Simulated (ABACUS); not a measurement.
The system is VO2.

```
CELL_PARAMETERS angstrom
2.51207 -1.53360 0.00000
2.51207 1.53360 0.00000
-1.55291 0.00000 4.80323
ATOMIC_POSITIONS crystal
V 0.00000 0.00000 0.00000
O 0.26167 0.26167 0.79892
O 0.73833 0.73833 0.20108
```

The cell comes from a database or a generator and needn't be the stable form of this composition.

Base run:

```yaml
Program: ABACUS 3.10.1
Functional: PBE
Potentials_or_basis: SG15 ONCV 1.2 PBE
Cutoff: 1143 eV
Density_cutoff: 4572 eV
Basis: plane waves
k_mesh: 10 × 10 × 6
Occupations: fermi-dirac, width 0.05 eV
Spin: collinear spin, ferromagnetic start
Starting_moments: "[2.0, 0.0, 0.0] μB"
```

Its results: band gap on the k mesh none (metal or under the smearing width); pressure -7.1 GPa; net moment 1.00 μB per cell; largest force 0.511 eV/Å.

Q: The run is repeated on the same cell with these changes: functional from PBE to LDA. What comes out?

A: Band gap on the k mesh none (metal or under the smearing width); pressure -16.7 GPa; net moment 1.00 μB per cell; largest force 0.933 eV/Å.

LDA binds more tightly than PBE, so the same cell stands under less pressure.

Caveats: semilocal functionals often make such compounds metallic where correlation or magnetic order opens a gap, which also shifts bond lengths; the potentials were made for another functional, which shifts forces and pressure (some runs).

Wall-clock times with 3 atoms in the input: LDA single point, 3.7 min; PBE single point, 4.1 min. They ran on 4 MPI ranks of AMD EPYC (Zen 3). Launch command: `OMP_NUM_THREADS=1 mpirun -np 4 abacus > log`. The times give a sense of scale, and aren't a controlled comparison. The hosts were shared with other jobs, which can slow a run.
